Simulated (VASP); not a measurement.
# CaSi2: single point with PBE

Crystal: CaSi2.

```xyz
3
Lattice="3.9002 0.0000 0.0000 -1.9501 3.3777 0.0000 0.0000 0.0000 4.9006" Properties=species:S:1:pos:R:3 pbc="T T T"
Ca    0.0000    0.0000    0.0000
Si    0.0000    2.2518    2.0332
Si    1.9501    1.1259    2.8675
```

Measurements of this composition are mostly on another form, of space group No. 166.

| Property | Result |
| --- | --- |
| Program | VASP 6.6.1 |
| Task | single point |
| Functional | PBE |
| Potentials or basis | VASP PAW PBE potentials, release 64 (Ca_sv, Si) |
| Cutoff | 520 eV |
| k mesh | 9 × 9 × 6 |
| Occupations | fermi-dirac, width 0.1 eV |
| Spin | no spin polarisation |
| Dipole correction | no |
| Further INCAR settings | ALGO = Normal; EDIFF = 1e-07; NBANDS = 16 |

The pressure is 0.1 GPa. The largest force is 0.014 eV/Å and the band gap on the k mesh is none (metal or under the smearing width).

Forces in eV/Å, atoms in the order of the input:
```
Ca   0.000  0.000  0.000
Si   0.000  0.000  0.014
Si   0.000  0.000 -0.014
```

Levels at points of the mesh, in eV from the Fermi level:
| k point | band 7 | band 8 | band 9 | band 10 | band 11 | band 12 |
| --- | --- | --- | --- | --- | --- | --- |
| (0.00, 0.00, 0.00) | -1.99 | -1.65 | -1.65 | 1.10 | 2.03 | 2.03 |
| (0.00, 0.00, 0.50) | -1.34 | -1.34 | 0.82 | 0.82 | 1.30 | 1.93 |

It took 41 s on 1 thread of AMD EPYC 7R13 Processor (Zen 3), with other jobs on the host, peak memory 0.18 GiB.
